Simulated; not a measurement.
A surface is cut from this relaxed crystal of WC:

```
W C
1.0
     2.89841    0.00000    0.00000
    -1.44921    2.51010    0.00000
     0.00000    0.00000    2.82761
W C
1 1
Direct
  0.00000 0.00000 0.00000
  0.66667 0.33333 0.50000
```

Miller indices refer to the conventional cell of P-6m2 (No. 187), a = 2.898 Å, b = 2.898 Å, c = 2.828 Å, α = 90.00°, β = 90.00°, γ = 120.00°.

Method: DFT PBEsol, scalar-relativistic, plane waves, PAW. Cutoff 420 eV, Gaussian smearing of 0.10 eV, no spin polarisation. A dipole correction acts along the normal.

A relaxed slab with low-index faces, about a nanometre thick, has these properties:

For this slab, the surface energy (mean of both faces) is 5.19 J/m², the work function is 5.01 eV (top), 6.21 eV (bottom) and the dipole of the slab along +c, per cell is 0.05 e·Å.

(1) Which low-index plane was cut, and which atoms end it?

Spin-orbit coupling is left out, which matters for the bands of heavy elements.

Answers

(1) The (001) plane, with W in the top plane and C in the bottom one as cut, before relaxation. The planes from bottom to top: C, W, C, W, C, W, C, W.

Timing: 4 of the runs behind this (inputs of 2 to 8 atoms) took 8.9 s to 3.5 min of wall time each, on one thread of AMD EPYC 9R45 (Zen 5) or Intel Xeon at 2.5 GHz (Skylake/Cascade Lake). The hosts were shared, and the program was a development build.
